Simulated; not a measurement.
GaAs:

```xyz
4
Lattice="3.9936 0.0000 0.0000 -1.9968 3.4586 0.0000 0.0000 0.0000 6.5861" Properties=species:S:1:pos:R:3 pbc="T T T"
As    1.9968    1.1529    5.7564
As    0.0000    2.3057    2.4633
Ga    1.9968    1.1529    3.2929
Ga    0.0000    2.3057    6.5860
```

Measurements of this composition are mostly on another form, of space group No. 216.

Base run:

```yaml
Program: an electronic-structure code
Functional: r2SCAN
Potentials_or_basis: built-in PAW
Cutoff: "500 eV (not typed: the program's choice for these potentials)"
k_mesh: 8 × 8 × 4
Occupations: fermi-dirac, width 0.05 eV
Spin: no spin polarisation
```

Its results: band gap on the k mesh 0.97 eV, direct; pressure 0.0 GPa.

The run is repeated on the same cell with these changes: functional from r2SCAN to LDA; cutoff from 500 eV (not typed: the program's choice for these potentials) to 420 eV (not typed: the program's choice for these potentials). What comes out?

Band gap on the k mesh 0.24 eV, direct; pressure -2.4 GPa.

r2SCAN gives the wider gap, since meta-GGAs in the generalised Kohn-Sham scheme recover part of the derivative discontinuity.

Caveats: the PAW data sets come from PBE, with cores solved anew for the run's functional, which leaves a small shift of forces and pressure.

Wall-clock times with 4 atoms in the input: LDA band structure, 24 s; r2SCAN band structure, 48 s. They ran on one thread of Intel Xeon at 2.3 GHz. Launch command: `dft run input.yaml --threads 1 --pin off --max-ram 3584MiB --backend cpu --events-out ev --progress --plain --runs-dir out`. Each time covers all that its run computed. The hosts were shared with other jobs. The program was a development build.
